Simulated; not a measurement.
**LuAl2Ge2**

The computed numbers are results of r²SCAN, scalar-relativistic (no spin polarisation) in a plane-wave PAW code at 500 eV, 8×8×6 k-mesh, Gaussian smearing of 0.05 eV. The datasets are the program's generated set soft_2.

```
CELL_PARAMETERS angstrom
4.22352 0.00000 0.00000
-2.11176 3.65767 0.00000
0.00000 0.00000 6.46520
ATOMIC_POSITIONS crystal
Lu 0.00000 0.00000 0.00000
Al 0.33333 0.66667 0.64756
Al 0.66667 0.33333 0.35244
Ge 0.33333 0.66667 0.25292
Ge 0.66667 0.33333 0.74708
```

The chain of runs began from a cell as deposited in COD, expanded in volume.

The run above is the reference. The same cell was run again with other input settings; several of them aren't fit for production, so the rows show the settings' effect and aren't properties of the material.

| keys changed | outcome | ΔE (meV/atom) | P (GPa) | gap on the mesh (eV) | cell moment (μB) | largest force component (eV/Å) | SCF iterations | rough core-seconds | new warnings |
| --- | --- | --- | --- | --- | --- | --- | --- | --- | --- |
| none (reference) | converged | 0.0 | 0.0 | metal | – | 0.003 | – | – | – |
| hamiltonian.dispersion: "d3bjatm"; scf.occupations.method: "gaussian" → "cold"; scf.occupations.width: 0.05 → 0.15 | converged | – | -1.0 | metal | – | 0.008 | 9 | 17 | – |
| basis.ecutwfc: 500 → "550 eV" | converged | -0.5 | 0.0 | metal | – | 0.003 | 10 | 22 | – |
| hamiltonian.xc: "r2scan" → "rpbe" | converged | – | 3.9 | metal | – | 0.133 | 9 | 13 | – |
| scf.convergence.dr2_threshold: 1e-08 | converged | 0.0 | 0.0 | metal | – | 0.003 | 11 | 19 | stress scf threshold loose |
| scf.algorithm: "density_mixing" | converged | 0.0 | 0.0 | metal | – | 0.003 | 10 | 24 | – |

These changes also left energy (to 0.1 meV/atom), pressure, gap, moment and forces as in the reference: scf.mixing.preconditioner: "resta"; scf.eigensolver.kind: "davidson".

ΔE is the energy with the smearing extrapolated to zero. It is left out where the change alters the Hamiltonian or the spin treatment. The varied runs start from atomic densities (corrected by the program's trained start where that serves), with the default search for lower states unless a row changes it.

(1) What happens with these changes: hamiltonian.xc: "r2scan" → "revpbe"; scf.mixing.algorithm: "msr1"; scf.mixing.beta: 0.9?

(2) What happens with these changes: kpoints.mp_grid.grid: [8, 8, 6] → [10, 10, 8]?

Answers:

(1) outcome converged, P (GPa) 3.3, gap on the mesh (eV) metal, largest force component (eV/Å) 0.137, SCF iterations 9, rough core-seconds 10.

(2) outcome converged, ΔE (meV/atom) -6.4, P (GPa) -0.1, gap on the mesh (eV) metal, largest force component (eV/Å) 0.014, SCF iterations 10, rough core-seconds 30.

Changing scf.algorithm only steers the path to self-consistency, so the energy stays within 0.5 meV/atom.

The pair part of a dispersion correction pulls inward (a three-body part mostly pushes out), and in metals and ionic crystals with large ions it often overbinds.

1 further run (cut off, refused for memory, with changed atoms or starts, or in doubt) is left out.

Of the reference: Scalar-relativistic only: spin–orbit splittings of the heavy atoms' levels are missing. The cell is a metal with an odd number of electrons, and spin polarisation wasn't tried.

Hardware for the timed runs behind this: 4 threads of Intel Xeon Platinum 8488C (Sapphire Rapids). The hosts were shared, and the program was a development build.
